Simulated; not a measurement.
**Nb3Si (Pm-3m): zero-pressure volume and bulk modulus with revPBE + D4**

An exercise on one series of results from a longer session: the logs are not shown, and one member is left open.

Method: DFT revPBE + D4, scalar-relativistic, plane waves, PAW.

1 further run of the same task is left out (it didn't finish). Runs told in other sessions of the task aren't counted.

## Starting point

It takes space group Pm-3m (No. 221, cubic). Conventional cell: a = 4.220 Å, b = 4.220 Å, c = 4.220 Å, α = 90.00°, β = 90.00°, γ = 90.00°. Around Nb (site symmetry 4/mmm) lie 8 Nb at 2.98 Å and 4 Si at 2.98 Å. Si (site symmetry m-3m) is surrounded by 12 Nb at 2.98 Å.

Coordinates:

```cif
data_structure
_symmetry_space_group_name_H-M 'P 1'
_symmetry_Int_Tables_number 1
_cell_length_a 4.2200
_cell_length_b 4.2200
_cell_length_c 4.2200
_cell_angle_alpha 90.000
_cell_angle_beta 90.000
_cell_angle_gamma 90.000
_cell_volume 75.15
loop_
_atom_site_label
_atom_site_type_symbol
_atom_site_fract_x
_atom_site_fract_y
_atom_site_fract_z
_atom_site_occupancy
Nb1 Nb 0.00000 0.50000 0.50000 1
Nb2 Nb 0.50000 0.00000 0.50000 1
Nb3 Nb 0.50000 0.50000 0.00000 1
Si1 Si 0.00000 0.00000 0.00000 1
```

At PBE, an earlier run found -15.48 GPa for this cell of 18.788 Å³/atom (6×6×6 mesh), no gap. The cell is stretched at this level.

Set-up of the first run:

Contents of input.yaml:

```yaml
crystal:
  lattice:
    - [4.2199991015, 0.0, 0.0]
    - [0.0, 4.2199991015, 0.0]
    - [0.0, 0.0, 4.2199991015]
  atoms:
    - { symbol: Nb, position: [0.0, 0.5, 0.5] }
    - { symbol: Nb, position: [0.5, 0.0, 0.5] }
    - { symbol: Nb, position: [0.5, 0.5, 0.0] }
    - { symbol: Si, position: [0.0, 0.0, 0.0] }
basis:
  ecutwfc: 420
  ecutrho_ratio: 4
kpoints:
  mp_grid: { grid: [6, 6, 6] }
hamiltonian:
  xc: revpbe
  dispersion: d4
scf:
  occupations: { method: gaussian, width: 0.05 }
output:
  forces: true
  stress: true
  eigenvalues: true
```

Launch:

```
dft run input.yaml --threads 4 --pin off --max-ram 8192MiB --backend cpu --events-out ev --progress --plain --runs-dir out
```

Steps of the session up to this table: At the given cell; Stepping to 16.909 Å³/atom; Stepping to 16.537 Å³/atom; Volume × 0.98 of the new zero; Volume × 1.02 of the new zero; Volume × 0.96 of the new zero; Volume × 1.04 of the new zero.

One table of the session follows, with a row left open; its other results are not shown here.

It belongs to the step «Energy and pressure against volume». 

| volume (Å³/atom) | energy (meV/atom) | pressure (GPa) |
| --- | --- | --- |
| 15.875 | 16.08 | 7.98 |
| 16.206 | ? | ? |
| 16.537 | 0.00 | -0.05 |
| 16.867 | 3.69 | -3.54 |
| 17.198 | 14.28 | -6.70 |

Estimate the missing values for volume (Å³/atom) = 16.206.

Worked estimate for «energy (meV/atom)». A straight line through the neighbours (15.875, 16.08) and (16.537, 0.00) gives 16.08 + (0.00 − 16.08) × (16.206 − 15.875) / (16.537 − 15.875) = 8.04; a parabola fitted to 3 rows on both sides gives 4.12.

**Answer.** energy (meV/atom): 3.90; pressure (GPa): 3.79. In «energy (meV/atom)» the line misses by +4.14 and the parabola by +0.22.

Timing: 8 of the runs behind this (inputs of 4 atoms) took 0.77 to 0.86 s of wall time each (median 0.78 s), on 4 threads of Arm Neoverse V1. Among them: PBE single point, 0.86 s. The hosts were shared with other jobs. The program was a development build.
